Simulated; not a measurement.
## ZnAg under changes of volume

One of the cells (15.717 Å³/atom); the others are scaled copies at fixed shape and fractional positions:

```
Ag Zn
1.0
     3.15600    0.00000    0.00000
     0.00000    3.15600    0.00000
     0.00000    0.00000    3.15600
Ag Zn
1 1
Direct
  0.00000 0.00000 0.00000
  0.50000 0.50000 0.50000
```

| Property | Result |
| --- | --- |
| Program | unnamed code |
| Functional | PBEsol |
| Potentials or basis | JTH PAW |
| Cutoff | 1380 eV (not typed: the program's choice for these potentials) |
| k mesh | 8 × 8 × 8 |
| Occupations | fermi-dirac, width 0.05 eV |
| Spin | no spin polarisation |

| volume (Å³/atom) | energy over the lowest point (meV/atom) | pressure (GPa) |
| --- | --- | --- |
| 14.774 | 3.99 | 3.3 |
| 15.089 | 0.00 | 0.7 |
| 15.403 | 0.86 | -1.6 |
| 15.717 | 5.98 | -3.6 |
| 16.032 | ? | ? |
| 16.346 | 26.94 | -7.0 |
| 16.660 | 41.89 | -8.3 |

**Question.** What does the run at 16.032 Å³/atom give?

**Answer.** Energy over the lowest point 14.83 meV/atom; pressure -5.4 GPa.

Worked out: A Birch-Murnaghan fit of order 3 (a polynomial in V^(-2/3)) to the other rows has its minimum at 15.19 Å³/atom with B0 = V·E''(V) = 115 GPa and B' = 5.3. It gives 14.84 meV/atom at 16.032 Å³/atom, against the run's 14.83, and -dE/dV = -5.4 GPa, against -5.4.

Energies are extrapolated to zero smearing.

Run times: 7 timed runs behind this (PBEsol single point; inputs of 2 atoms) took 3.3 to 4.3 s of wall time each (median 3.9 s), on 2 threads of Arm Neoverse V1. Launch command: `dft run input.yaml --threads 2 --pin off --max-ram 5632MiB --backend cpu --events-out ev --progress --plain --runs-dir out`. The hosts were shared, so the times are rough. The program was a development build.
